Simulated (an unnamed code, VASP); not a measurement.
Two plane-wave programs on RbCl

```
Rb Cl
1.0
     3.93597    0.00000    0.00000
     0.00000    3.93597    0.00000
     0.00000    0.00000    3.93597
Rb Cl
1 1
Direct
  0.00000 0.00000 0.00000
  0.50000 0.50000 0.50000
```

Measurements of this composition are mostly on another form, of space group No. 225.

Alike in both runs: task single point; functional LDA; k mesh 6 × 6 × 6; occupations gaussian, width 0.05 eV; no spin polarisation.

|  | VASP | unnamed code |
| --- | --- | --- |
| version | VASP 6.6.1 | unnamed code |
| potentials or method | VASP PAW LDA potentials, release 64 (Rb_sv, Cl) | scalar-relativistic, plane waves, PAW |
| plane-wave cutoff (eV) | 520 | 420 |
| valence electrons in the cell | 16 | 16 |

|  | VASP | unnamed code | unnamed code less VASP |
| --- | --- | --- | --- |
| gap on the k mesh at the Fermi level (eV) | 4.54 | 4.52 | -0.012 |
| least direct gap on the mesh (eV) | 4.63 | 4.62 | -0.012 |
| pressure (GPa) | -2.3 | -2.3 | -0.03 |

A k mesh can miss the band edges. Expect the measured gap to be larger: semilocal functionals such as LDA lack the derivative discontinuity.
